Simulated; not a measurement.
# LuAs: levels along high-symmetry lines

```
Lu As
1.0
     0.00000    2.83819    2.83819
     2.83819    0.00000    2.83819
     2.83819    2.83819    0.00000
Lu As
1 1
Direct
  0.50000 0.50000 0.50000
  0.00000 0.00000 0.00000
```

Atoms are numbered in the order listed.

The conventional cell has a = 5.676 Å, b = 5.676 Å, c = 5.676 Å, α = 90.00°, β = 90.00°, γ = 90.00°. Around Lu (atom 1) lie 6 As at 2.84 Å. As (atom 2) is surrounded by 6 Lu at 2.84 Å.

Structure from Materials Project entry mp-2017 (possibly hypothetical), not relaxed further.

Theory: DFT, PBE, all-electron LAPW, Dirac equation with spin-orbit coupling.

Settings: a Γ-centred 10×10×10 k mesh, Fermi–Dirac smearing of 0.08 eV, basis error target 0.5 meV/atom, no spin polarisation.

Points in fractions of the reciprocal vectors of this cell: Γ (0, 0, 0), X (0.5, 0, 0.5), U (0.625, 0.25, 0.625), K (0.375, 0.375, 0.75), L (0.5, 0.5, 0.5), W (0.5, 0.25, 0.75). The path joins them by straight lines in the order Γ–X–U–K–Γ–L–W–X; legs that retrace an earlier one aren't tabulated. Energies are in eV from the Fermi level.

(1) List the levels at Γ between -14 and 8 eV.

(2) List the levels at X between -14 and 8 eV.

(3) List the levels at U between -14 and 8 eV.

(4) What is the band gap?

Answers

(1) -11.62 (×2), -5.65 (×4), -5.63 (×2), -4.20 (×2), -4.12 (×4), -4.12 (×2), 0.27 (×2), 0.74 (×4), 1.42 (×4), 1.60 (×2), 2.41 (×4), 3.34 (×2).

(2) -10.30 (×2), -5.65 (×2), -5.63 (×4), -4.18 (×2), -4.12 (×2), -4.11 (×4), -3.36 (×2), -1.12 (×2), -0.71 (×2), -0.55 (×2), 2.85 (×2), 3.55 (×2), 4.90 (×2), 5.19 (×2), 6.21 (×2).

(3) -10.08 (×2), -5.64 (×2), -5.63 (×4), -4.17 (×2), -4.12 (×2), -4.11 (×2), -4.11 (×2), -3.25 (×2), -3.10 (×2), -1.59 (×2), 1.25 (×2), 4.20 (×2), 4.46 (×2), 4.85 (×2), 5.30 (×2), 6.67 (×2).

(4) none: bands cross the Fermi level, a metal.

The run behind this (2 atoms in its input) took 5.3 min of wall time on one thread (processor not recorded). The program was a development build.
